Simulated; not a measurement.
# TaC: changes ranked by their effect on the pressure

```
CELL_PARAMETERS angstrom
0.00000 2.22700 2.22700
2.22700 0.00000 2.22700
2.22700 2.22700 0.00000
ATOMIC_POSITIONS crystal
Ta 0.00000 0.00000 0.00000
C 0.50000 0.50000 0.50000
```

Atoms are numbered in the order listed.

Conventional cell: a = 4.454 Å, b = 4.454 Å, c = 4.454 Å, α = 90.00°, β = 90.00°, γ = 90.00°. Ta (atom 1) is surrounded by 6 C at 2.23 Å. C (atom 2) is surrounded by 6 Ta at 2.23 Å.

The cell is COD entry 9008731, as deposited and not checked against the literature; nothing was relaxed.

Spin polarisation is left out, and whether a magnetic state lies lower isn't shown here.

The calculation used DFT, PBE, all-electron LAPW, scalar-relativistic.

Numerical set-up: a Γ-centred 13×13×13 k mesh, Fermi–Dirac smearing of 0.08 eV, basis error target 0.25 meV/atom, no spin polarisation.

Spin–orbit coupling is off unless a change turns it on.

In this reference run the pressure is 4.8 GPa (positive in compression). Each change below is made alone, on the same k mesh, with fractional coordinates held unless an atom is moved; x, y and z are the Cartesian axes.

Task: One change shifts the pressure by -6.5 GPa. Which?
A. volume scaled by 0.97
B. volume scaled by 0.99
C. volume scaled by 1.02
D. equal xy, yz and zx engineering shear strains of +1 %
E. x and y strained by -3 %, z held
F. equal xy, yz and zx engineering shear strains of +3 %

Result: C. The others give: volume scaled by 0.99, +3.5 GPa; equal xy, yz and zx engineering shear strains of +3 %, +0.4 GPa; x and y strained by -3 %, z held, +24.3 GPa; equal xy, yz and zx engineering shear strains of +1 %, 0.0 GPa; volume scaled by 0.97, +11.1 GPa.

Time and hardware: 7 timed runs behind this (inputs of 2 atoms) needed 32 to 68 s of wall time each (median 40 s), on one thread of AMD EPYC 7R43 (Zen 3) or Arm Neoverse V2 (where recorded). Launch command of the longest: `dft run input.yaml --threads 1 --pin off --max-ram 3072MiB --backend cpu --events-out ev --progress --plain --runs-dir out`. Some hosts were shared with other jobs. The program was a development build.
